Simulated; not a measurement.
Runs of the program on SiRu. Symmetry: Pm-3m, No. 221, cubic system. Conventional cell: a = 2.916 Å, b = 2.916 Å, c = 2.916 Å, α = 90.00°, β = 90.00°, γ = 90.00°. Around Ru (site symmetry m-3m) lie 8 Si at 2.53 Å. Si (site symmetry m-3m) has 8 Ru at 2.53 Å as nearest neighbours. The cell comes from a database or a generator and needn't be the stable form of this composition.

```csv
task,level,spin,cell,k mesh,smearing,points for each segment of the path,gap on the mesh (eV),pressure (GPa),relaxed volume (Å³/atom)
relaxation of cell and atoms,LDA,off,relaxed,9 × 9 × 9,fermi-dirac 0.05 eV,-,none,0.0,12.12
relaxation of cell and atoms,PBE,off,relaxed,9 × 9 × 9,fermi-dirac 0.05 eV,-,none,0.0,12.67
relaxation of cell and atoms,PBEsol,off,relaxed,9 × 9 × 9,fermi-dirac 0.05 eV,-,none,0.0,12.33
band structure,PBE,"SOC, no magnetisation",as given,7 × 7 × 7,fermi-dirac 0.05 eV,14,none,(a),-
single point,PBE,off,as given,9 × 9 × 9,gaussian 0.011 eV,-,none,(b),-
```

Alike in all rows: potentials or basis built-in PAW; cutoff (eV) 420.

Estimate the missing entries.

(a) 6.7; (b) 5.7.

Caveats: the plane-wave basis is chosen anew once the cell has moved, so the energies of steps on either side of that aren't comparable (some runs); the PAW data sets come from PBE, with cores solved anew for the run's functional, which leaves a small shift of forces and pressure (some runs).

A k mesh can miss the band edges, and rows without SOC leave out spin-orbit coupling on Ru.

A gap of «none» marks a metal or a gap under the smearing width.

Wall-clock times with 2 atoms in the input: PBE single point, 0.81 s; PBE cell relaxation, 2.5 s; PBEsol cell relaxation, 2.7 s; PBE band structure with spin-orbit coupling, 3.8 s; LDA cell relaxation, 4 s. They ran on 2 threads of Intel Xeon Platinum 8259CL (Skylake/Cascade Lake). This isn't a like-for-like benchmark. The hosts were shared with other jobs. The program was a development build.
